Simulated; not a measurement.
Lattice vibrations of SrCd at Γ at 25 GPa

These are results of DFT PBEsol, scalar-relativistic, plane waves, PAW, not measurements. Settings: 420 eV plane-wave cutoff, Γ-centred 12×12×12 mesh, Fermi-Dirac smearing of 0.15 eV. No spin polarisation. Phonons by linear response, acoustic sum rule imposed.

The cell, relaxed at 25 GPa:
```
CELL_PARAMETERS angstrom
3.50031 0.00000 0.00000
0.00000 3.50031 0.00000
0.00000 0.00000 3.50031
ATOMIC_POSITIONS crystal
Sr 0.50000 0.50000 0.50000
Cd 0.00000 0.00000 0.00000
```

In a metal, frequencies and elastic constants depend on the k mesh and the smearing, soft modes and shear constants most. Other phases may be more stable at this pressure.

Optical modes at Γ; i marks an imaginary frequency:
| frequency (meV) | degeneracy |
| --- | --- |
| 23.5 | 3 |

All 3 optical modes at Γ are real: no displacement of atoms at fixed cell lowers the energy to second order. Strains and modes at other wave vectors aren't tested by this run.

Cost: 1 run of about 0.64 core-minutes, on Arm Neoverse V2 (shared hosts).